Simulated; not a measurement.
SrFeO3:

```
Sr Fe O
1.0
     3.82881    0.00000    0.00000
     0.00000    3.82881    0.00000
     0.00000    0.00000    3.82881
Sr Fe O
1 1 3
Direct
  0.00000 0.00000 0.00000
  0.50000 0.50000 0.50000
  0.50000 0.50000 0.00000
  0.50000 0.00000 0.50000
  0.00000 0.50000 0.50000
```

The cell is a database's computed one.

- Program: an electronic-structure code
- Task: single point
- Functional: PBEsol
- Potentials or basis: all-electron LAPW, scalar-relativistic
- Cutoff: 450 eV (chosen from the basis error)
- Basis error allowed: 0.001 eV/atom
- k mesh: 7 × 7 × 7
- Occupations: fermi-dirac, width 0.05 eV
- Spin: collinear spin, ferromagnetic start
- Starting moments: [0.0, 3.0, 0.0, 0.0, 0.0] μB

On this cell: pressure -6.2 GPa; largest force zero by symmetry; net moment 3.34 μB per cell; site moments Sr +0.01; Fe +2.72; O +0.15 μB; band gap on the k mesh none (metal or under the smearing width).

The same run follows on a disturbed copy (atoms moved at random, drawn with an rms of 0.05 Å):

```
CELL_PARAMETERS angstrom
3.82881 0.00000 0.00000
0.00000 3.82881 0.00000
0.00000 0.00000 3.82881
ATOMIC_POSITIONS crystal
Sr 0.01622 0.99357 0.99312
Fe 0.50337 0.49486 0.50026
O 0.50995 0.50521 0.98487
O 0.51667 0.00017 0.49086
O 0.02066 0.50589 0.50526
```

What changes?

The energy (extrapolated to zero smearing) moves by +7.5 meV/atom; pressure -5.5 GPa; largest force 0.597 eV/Å; net moment 3.31 μB per cell; site moments Sr +0.01; Fe +2.67; O +0.15, +0.14 μB; band gap on the k mesh none (metal or under the smearing width).

Forces in eV/Å, atoms in the order of the input:
```
Sr  -0.107  0.075  0.053
Fe   0.380  0.129 -0.231
O    0.124 -0.141  0.567
O    0.013  0.091 -0.078
O   -0.410 -0.154 -0.310
```

Stress tensor (GPa, compression positive):
```
-5.14  0.02  0.10
 0.02 -5.96  0.02
 0.10  0.02 -5.33
```

Caveats: a cell with one magnetic atom can't hold antiferromagnetic order, which such compounds often take; semilocal functionals often make such compounds metallic where correlation or magnetic order opens a gap, which also shifts bond lengths.

The runs don't all hold the same shells in valence.

Run times: of two timed runs behind this (PBEsol single point; inputs of 5 atoms), the shorter took 20 s of wall time and the longer 4.9 min, on 4 threads of AMD EPYC 7R43 (Zen 3). Launch command: `dft run input.yaml --threads 4 --pin off --max-ram 14336MiB --backend cpu --events-out ev --progress --plain --runs-dir out`. The hosts were shared, and the program was a development build.
